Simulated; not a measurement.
**DFT+U series on CrAgO₂ (R-3m)**

Geometry: a structure as deposited in COD; nothing is relaxed.

Functional, mesh and filling: PBE, 11×11×11 k mesh, Fermi–Dirac smearing of 0.03 eV. PAW means the program on its default frozen-core files; LAPW is all-electron LAPW. Site moments are integrated in spheres about the atoms, whose radii differ between the methods.

The first input and its command:

```yaml
crystal:
  lattice:
    - [1.4925, 0.8616952768, 6.17]
    - [-1.4925, 0.8616952768, 6.17]
    - [0.0, -1.7233905535, 6.17]
  atoms:
    - { symbol: Cr, position: [0.5, 0.5, 0.5], spin: 3.0 }
    - { symbol: Ag, position: [0.0, 0.0, 0.0] }
    - { symbol: O, position: [0.1119, 0.1119, 0.1119] }
    - { symbol: O, position: [0.8881, 0.8881, 0.8881] }
magnetization:
  spin_polarized: true
kpoints:
  mp_grid: { grid: [11, 11, 11] }
scf:
  occupations: { method: fermi_dirac, width: 0.03 }
hamiltonian:
  xc: pbe
  pseudopotentials: { kind: paw }
output:
  forces: true
  stress: true
  eigenvalues: true
  hubbard: { sites: [{ species: Cr, l: d }, { species: Ag, l: d }] }
  populations: true
```

Command: `dft run input.yaml --threads 2 --pin off --max-ram 6144MiB --backend cpu --events-out ev --progress --plain --runs-dir out`

The input for «U = 7 eV on Cr d» by LAPW differs from it in these lines, output keys apart:

```diff
-  pseudopotentials: { kind: paw }
+  pseudopotentials: { kind: all_electron, lapw: { basis_error: 0.001 } }
+  hubbard: { sites: [{ species: Cr, l: d, u_eff: 7 }] }
```

U is Dudarev's effective value on Löwdin-orthogonalised free-atom orbitals with fully localised double counting, unless a row says otherwise (a row with U and J takes Liechtenstein's form); the search for lower states is left at its default. Gaps are Kohn–Sham gaps on the k mesh over both spins.

Without U, PAW counts the shell on its file's own orbitals, so that entry can be offset from the others.

| run | largest site moment PAW (μB) | largest site moment LAPW (μB) | gap PAW (eV) | gap LAPW (eV) | Cr d electrons PAW | electrons LAPW | P PAW (GPa) | P LAPW (GPa) |
| --- | --- | --- | --- | --- | --- | --- | --- | --- |
| no U | 2.40 | 2.66 | 0.61 | 0.63 | 4.42 | 4.42 | 4.2 | 4.3 |
| U = 1.5 eV on Cr d | 2.44 | – | 1.17 | – | 4.38 | – | 5.3 | – |
| U = 3 eV on Cr d | 2.48 | 2.74 | 1.57 | 1.58 | 4.34 | 4.34 | 6.4 | 6.4 |
| U = 4.5 eV on Cr d | 2.51 | 2.78 | 1.81 | 1.81 | 4.30 | 4.29 | 7.5 | 7.5 |
| U = 7 eV on Cr d | 2.56 | 2.83 | 1.99 | 2.00 | 4.23 | 4.23 | 9.3 | 9.3 |
| U = 3 eV on Cr d, around-mean-field double counting | 2.26 | 2.50 | 1.17 | 1.18 | 4.38 | 4.38 | 4.8 | 4.8 |

Problem. How does the PAW gap respond to U?

Solution. From U = 0 to 7 eV it goes from 0.61 to 1.99 eV, a mean slope of 0.20, by way of 0.61, 1.17, 1.57, 1.81, 1.99 eV. A slope near one would mean that both band edges belong to the corrected shell, and a slope near zero that neither does.

Problem. Give the eigenvalues of the occupation matrix of Cr1 d for «U = 4.5 eV on Cr d» by LAPW.

Solution. Majority spin: 0.33, 0.33, 0.99, 0.99, 0.99. Minority spin: 0.06, 0.08, 0.08, 0.23, 0.23.

None of this fixes the real material's magnetic order: only patterns that fit the cell were computed, at zero temperature, with a functional that can overstate moments.

Time and hardware: 11 timed runs behind this (inputs of 4 atoms) took 12 s to 8.2 min of wall time each (median 32 s), on 2 threads of AMD EPYC 7R43 (Zen 3). The hosts were shared, and the program was a development build.
